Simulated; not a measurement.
**Property card for SrC₂**

These are results of DFT r2SCAN, scalar-relativistic, plane waves, PAW, not measurements.

Settings: cutoff 500 eV, Γ-centred mesh 6×6×4 on the computed 6-atom cell, Gaussian smearing of 0.02 eV; no spin polarisation.

The structure is relaxed at this level of theory with its symmetry kept. Whether it is the stable form of this composition wasn't checked.

```
Sr C
1.0
     3.52107   -2.22558   -0.00282
     3.52107    2.22558   -0.00282
    -2.27951    0.00000    7.37462
Sr C
2 4
Direct
  0.82054 0.17946 0.25000
  0.17946 0.82054 0.75000
  0.13253 0.42431 0.05620
  0.57569 0.86747 0.44380
  0.86747 0.57569 0.94380
  0.42431 0.13253 0.55620
```

Question: Formation energy from the elements' standard states (uncorrected)?

Answer: -0.143 eV/atom.

Question: Generalised Kohn–Sham band gap?

Answer: 2.53 eV, indirect from (0.208, -0.208, 0.000) to Y2.

Question: Löwdin character of the top 1 eV of the valence band?

Answer: C 2p 82 %, C 2s 10 %.

Question: Electron masses at the edge by Cartesian direction of the standard setting (m_e; degenerate bands sorted by energy; no spin-orbit coupling)?

Answer: x: 0.79; y: 0.38; z: 0.48.

Question: Hole masses at the edge by Cartesian direction of the standard setting (m_e; degenerate bands sorted by energy; no spin-orbit coupling)?

Answer: x: 14; y: 3.6; z: 1.7.

Question: Bulk modulus?

Answer: 47 GPa.

Question: Its pressure derivative?

Answer: 4.0.

Question: Electronic dielectric constant xx, yy, zz of the standard setting (independent particles)?

Answer: 3.4, 4.0, 3.8.

Cost: 12 runs of about 30 core-minutes in all, on Arm Neoverse V1 (shared hosts).